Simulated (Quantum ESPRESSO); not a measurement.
**CuO (Tenorite) in Quantum ESPRESSO: the effect of target pressure**

The system is CuO (Tenorite).

```
CELL_PARAMETERS angstrom
2.34185 -1.71130 0.00000
2.34185 1.71130 0.00000
-0.85003 0.00000 5.05787
ATOMIC_POSITIONS crystal
Cu 0.50000 0.00000 0.50000
Cu 0.00000 0.50000 0.00000
O 0.41840 0.58160 0.75000
O 0.58160 0.41840 0.25000
```

Alike in all runs:

```yaml
Program: Quantum ESPRESSO 7.5
Task: relaxation of cell and atoms
Functional: PBEsol
Potentials_or_basis: GBRV 1.5 PBEsol
Cutoff: 871 eV
Density_cutoff: 7007 eV
k_mesh: 6 × 6 × 3
Occupations: fermi-dirac, width 0.05 eV
Spin: no spin polarisation
```

Each run relaxes the cell or the atoms first.

```tsv
target pressure	relaxed volume (Å³/atom)
0 GPa	?
2 GPa	10.53
5 GPa	10.34
10 GPa	9.61
20 GPa	8.80
30 GPa	8.36
```

Task: What does the run with target pressure 0 GPa give?

Result: Relaxed volume 10.67 Å³/atom.

Worked out: A parabola through the other rows of the relaxed volume, of slope -0.142 Å³/atom per GPa there, extrapolates to 10.88 Å³/atom, against the run's 10.67.

Caveats: all runs use coarse meshes; the run has no spin polarisation; the volume moved by over 15 % at a fixed basis, so the end points are rough (some runs).

Timing: 6 timed runs behind this (PBEsol cell relaxation; inputs of 4 atoms) took 5.5 to 9.5 min of wall time each (median 8.2 min), on 2 MPI ranks of Arm Neoverse V2. Launch command: `OMP_NUM_THREADS=1 mpirun -n 2 pw.x -nk 2 -in pw.in > pw.out`. The hosts were shared, so the times are rough.
